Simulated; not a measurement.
Crystal: CuO (Tenorite).

```
Cu O
1.0
     2.34185   -1.71130    0.00000
     2.34185    1.71130    0.00000
    -0.85003    0.00000    5.05787
Cu O
2 2
Cartesian
  0.7459 -0.8557 2.5289
  1.1709 0.8557 0.0000
  1.7043 0.2793 3.7934
  2.1293 -0.2793 1.2645
```

Below is the output of the program for this cell. Logs are shortened: lines on timing, memory, paths and dates and some standing lists are left out, and cuts for length are marked.

```text
Warning: RAYON_NUM_THREADS=2 ignored (pool sized by the plan → 2); use --threads N
Engine: dft, aarch64-unknown-linux-gnu
Pseudopotentials: kind: paw
Pseudopotential: Cu, paw, valence charge 19, recommended cutoff 500 eV (meta_gga), Cu.paw
Pseudopotential: O, paw, valence charge 6, recommended cutoff 500 eV (meta_gga), O.paw
Functional definition: r2SCAN
  parameter k0 = 0.174
  parameter k1 = 0.065
  parameter a1 = 4.9479
  exchange = r2scan_x(k0 = k0, k1 = k1, a1 = a1)
  correlation = r2scan_c
Crystal: 4 atoms, lattice volume = 40.540 Å³
Basis set: ecut = 500 eV, 1031 PW (Γ), exchange–correlation on 96×96×160 points (64 copies of the dense FFT grid, shifted against one another)
Bands: 30, of which v1, the nominal top of the filled ones, is band 25 counted from 1 (24 counted from 0)
Symmetry: 4 space group operations
Space group: C2/c (ITA 15), of the structure as read, at distance tolerance 3.4e-5 Å
k-points: 141 of 500
Non-local potential: Cu, projectors of the file, l = 0: 3, l = 1: 2, l = 2: 3, l = 3: 1
Non-local potential: O, projectors of the file, l = 0: 2, l = 1: 2, l = 2: 1
PAW form: soft (Blöchl's): semilocal exchange-correlation on the pseudo side does not see the compensation charge
PAW frozen core: Cu, regenerated for the run's functional (the file was generated under x = pbe(κ = 0.804, μ = 0.2195149727645171), c = pbe(β = 0.06672455060314922))
PAW frozen core: O, regenerated for the run's functional (the file was generated under x = pbe(κ = 0.804, μ = 0.2195149727645171), c = pbe(β = 0.06672455060314922))
PAW one-centre angular grid: Cu, 590 points (default); XC on 160 Gauss nodes
PAW one-centre angular grid: O, 302 points (default); XC on 160 Gauss nodes
Initial density: superposition of atomic densities (neutral atoms: chi_scale 0, normalization atom), corrected by the library's trained network
Initial wavefunctions: pseudopotential atomic-orbital guess
Functional: x = r2scan, c = r2scan; τ floored in thin density (d = 2e-4 eV/Å³)
SCF iter   1: F=—  HF=-14397.173643 eV  |F-HF|=—  |Δ(HF+E_count)|=         —  Δρ=2.45e-2  dr2=1.24e-1  dr2_τ=8.20e-2  ethr=1.77e-3  ⟨swp⟩=5.6  Hψ=14603  notcnv=0
[... 184 lines left out ...]
  E_aug_tail   = 0.002383  (compensation charges beyond the density's cutoff)
  E_vtau       = 30.496526  (kinetic-family band-sum trace: ∫τ·v_τ [+ j·A + Jᵃ·Aᵃ] dr)
  E_ewald      = -6551.253235
  E_core_change = -0.666098  (= ΣΔE_core)
  E_smearing   = -0.020887  (= −TS)
  E_closure    = 0.000000  (closes the sum)
  Σ components = -14397.291845   (vs F -14397.291845, Δ=0.00e0)
--- Forces (eV/Å), atoms counted from 1 ---
  atom   1  Cu     0.00000000    -0.00000000     0.00000000
  atom   2  Cu     0.00000000     0.00000000     0.00000000
  atom   3  O      0.00000000     0.00113852    -0.00000000
  atom   4  O     -0.00000000    -0.00113852     0.00000000
  max |Σ_I F_I| component: 5.05e-29 eV/Å
--- Stress (GPa, compression-positive) ---
       -0.008085      -0.000000       0.010848
       -0.000000       0.023225       0.000000
        0.010851       0.000000      -0.006360
  P = ⅓ Tr σ = 0.0029 GPa (0.029 kbar)
--- Band table (eV; the first three rows and the last of 141) ---
  k-point 0: bands = ["-105.4832", "-105.4829", "-61.4165", "-61.4165", "-61.3878", "-61.3812", "-61.1053", "-61.1053", "-10.0055", "-8.6740", "2.5761", "5.4170", "5.4228", "7.2172", "7.4473", "7.4484", "7.6564", "7.9048", "8.3817", "8.6018", "8.6054", "8.6079", "8.6931", "9.0320", "11.9621", "11.9697", "13.0098", "17.8256", "19.0992", "25.2596"]
  k-point 1: bands = ["-105.4832", "-105.4829", "-61.4165", "-61.4165", "-61.3871", "-61.3818", "-61.1053", "-61.1053", "-9.8978", "-8.8263", "2.9746", "5.4358", "5.4407", "6.9387", "7.2491", "7.2495", "7.4341", "7.6575", "8.5250", "8.6105", "8.6843", "8.9205", "8.9235", "8.9422", "11.7905", "11.7973", "13.5181", "16.8614", "20.4023", "25.3830"]
  k-point 2: bands = ["-105.4831", "-105.4830", "-61.4165", "-61.4165", "-61.3855", "-61.3835", "-61.1053", "-61.1053", "-9.5999", "-9.1941", "4.0512", "5.4698", "5.4718", "5.5214", "7.0172", "7.0173", "7.5167", "7.6276", "8.6128", "8.6332", "8.6614", "8.7530", "9.3977", "9.3997", "11.4564", "11.4598", "14.5540", "15.6776", "22.4727", "24.6509"]
  k-point 140: bands = ["-105.4817", "-105.4817", "-61.4300", "-61.4290", "-61.3819", "-61.3819", "-61.1160", "-61.1154", "-8.6698", "-8.5283", "4.6709", "4.6829", "5.3080", "5.3232", "5.3347", "5.4791", "7.9326", "8.1906", "8.6004", "8.6006", "9.0048", "9.0059", "9.6929", "9.6936", "10.4261", "11.2636", "14.8334", "16.1877", "22.5393", "22.5854"]
--- Relaxed structure (11 steps of the walk, 11 accepted, 2 SCFs on fresh bases) ---
  F+E_penalty+E_count = -14397.29184541 eV   max|allowed force component| = 1.139e-3 eV/Å   (the final SCF, on the basis selected at the relaxed cell)
  cell:  # Å, volume = 42.9273 Å³
    - [2.0434528941439716, -2.0438023433370125, 0.15903133846641015]
    - [2.0434528941439716, 2.0438023433370125, 0.15903133846641015]
    - [-0.3982455177610779, 1.1189411911270089e-17, 5.10826202601409]
  atoms:
    - { symbol: Cu, position: [0.5, 6.938893903907228e-18, 0.49999999999999994] }
    - { symbol: Cu, position: [-1.1058862159352145e-17, 0.5, 0.0] }
    - { symbol: O, position: [0.500012727461723, 0.49998727253827707, 0.75] }
    - { symbol: O, position: [0.499987272538277, 0.500012727461723, 0.25] }
```

Task: Write the input and the command behind it.

Result: Relaxation of cell and atoms with r2SCAN, no spin polarisation. The files as run (others can give the same):

input.yaml
```yaml
crystal:
  lattice:
    - [2.34185, -1.7113, 0.0]
    - [2.34185, 1.7113, 0.0]
    - [-0.8500274268, 0.0, 5.0578693947]
  atoms:
    - { symbol: Cu, position: [0.5, 0.0, 0.5] }
    - { symbol: Cu, position: [0.0, 0.5, 0.0] }
    - { symbol: O, position: [0.4184, 0.5816, 0.75] }
    - { symbol: O, position: [0.5816, 0.4184, 0.25] }
hamiltonian:
  xc: r2scan
  pseudopotentials: { kind: paw }
kpoints:
  mp_grid: { grid: [10, 10, 5] }
scf:
  occupations: { method: fermi_dirac, width: 0.05 }
output:
  forces: true
  stress: true
  eigenvalues: true
  write_density: true
  write_potential: true
  elf: true
  volumetric_format: npy
relax:
  f_tol: 0.01
  max_steps: 40
  cell: { stress_tol: 0.05 }
```

Potentials or basis: built-in PAW.
Launch:
```console
$ dft run input.yaml --threads 2 --pin off --max-ram 5632MiB --backend cpu --events-out ev --progress --plain --runs-dir out
```

Caveat: the plane-wave basis is chosen anew once the cell has moved, so the energies of steps on either side of that aren't comparable; the run has no spin polarisation; semilocal functionals often make such compounds metallic where correlation or magnetic order opens a gap, which also shifts bond lengths; the PAW data sets come from PBE, with cores solved anew for the run's functional, which leaves a small shift of forces and pressure.

Time and hardware: the r2SCAN cell relaxation behind this (4 atoms in its input) took 2.8 min on 2 threads of Arm Neoverse V2, with a peak memory of 0.55 GiB. The host was shared with other jobs. The program was a development build.
